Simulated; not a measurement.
AlGaN₂: strain energy, fitted

AlGaN₂, P3m1, a = 3.143 Å, c = 5.093 Å. The structure is a Materials Project entry; whether it is the stable form wasn't checked. The program: r2SCAN, PAW, 500 eV, Γ-centred 12×12×6 mesh on 4 atoms, Gaussian smearing 0.02 eV; no spin polarisation. Series: equal strain along all axes, cell held, atoms relaxed; x is the strain in per cent. y is the free energy over the unstrained cell, V0 = 10.895 Å³/atom.

| x (%) | y (meV/atom) |
| --- | --- |
| -6.0 | ? |
| -4.0 | 113.40 |
| -2.0 | 26.63 |
| 0.0 | 0.00 |
| 2.0 | 23.53 |
| 4.0 | 88.62 |
| 6.0 | 187.81 |

**Question.** Fit y = c2 x² + c3 x³ to the other rows, turn c2 into a modulus, and predict the missing energy.

**Answer.** Least squares on the rows shown. y = 6.3286 x² − 0.18653 x³. In eV per unit strain² c2 is 63.29; the stiffness is B for this strain (E = 9/2 B V0 ε², shape held): 2 × 63.29 × 160.2 / (9 × 10.895) = 207 GPa. At x = -6.0 the fit asked for gives 268.12 meV/atom. The run gave 271.85 meV/atom, so the fit is 3.73 meV/atom too low, 1.4 % of the span of the series, against an rms of 0.38 meV/atom on the fitted rows. The row lies outside the fitted range. With a term in x⁴ added, a fit to the same known rows predicts 271.46 meV/atom, so most of the miss is curvature that the known rows already hold.

Timing: 14 of the runs behind this (inputs of 4 atoms) took 16 to 77 s of wall time each (median 30 s), on one thread of Arm Neoverse V1. For example: r2SCAN single point, 16 s; r2SCAN relaxation (6 runs), 50 to 77 s each. Each time covers all that its run computed. The hosts were shared with other jobs. The program was a development build.
